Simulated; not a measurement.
**ScAl: how the energy converges with the cutoff**

ScAl, Pm-3m, a = 3.370 Å. The structure is a Materials Project entry; whether it is the stable form wasn't checked. The program: PBE, PAW, cutoff varied, Γ-centred 12×12×12 mesh on 2 atoms, Gaussian smearing 0.10 eV; no spin polarisation. Single points at one geometry, the cutoff alone changed; ΔE is the energy at zero smearing over the run at 850 eV (runs within 0.3 meV/atom of it are left out). The runs up to 380 eV lie under the cutoff recommended for these PAW datasets.

| cutoff (eV) | ΔE (meV/atom) |
| --- | --- |
| 150 | 7164.04 |
| 200 | 1342.85 |
| 250 | 207.41 |
| 300 | ? |
| 350 | 4.65 |
| 380 | 2.06 |
| 420 | 0.76 |
| 460 | 0.31 |

Task: Assume ΔE falls exponentially with the cutoff, fit y = ln ΔE against x, the cutoff in eV, to the other rows, and predict the missing value.

Result: y = 8.877, 7.203, 5.335, 1.537, 0.723, -0.274, -1.171. Means x = 315.7, y = 3.1757; Σ(Δx)² = 82171, ΣΔxΔy = -2753; the slope is their ratio. y = 13.75 − 0.03351 x, a factor of ten per 69 eV. At 300 eV this gives ΔE = 40.33 meV/atom. The run gave 28.09, a ratio of 1.44. Between neighbouring rows the decay runs from a factor of ten per 58 eV to one per 103 eV, so one exponential is only a rough guide. The fast fall gives way to a slow tail.

Timing: 12 of the runs behind this (PBE single point; inputs of 2 atoms) took 0.89 to 6.1 s of wall time each (median 1.8 s), on one thread of Arm Neoverse V2. Launch command: `dft run input.yaml --threads 1 --pin off --max-ram 2560MiB --backend cpu --events-out ev --progress --plain --runs-dir out`. The hosts were shared, so the times are rough. The program was a development build.
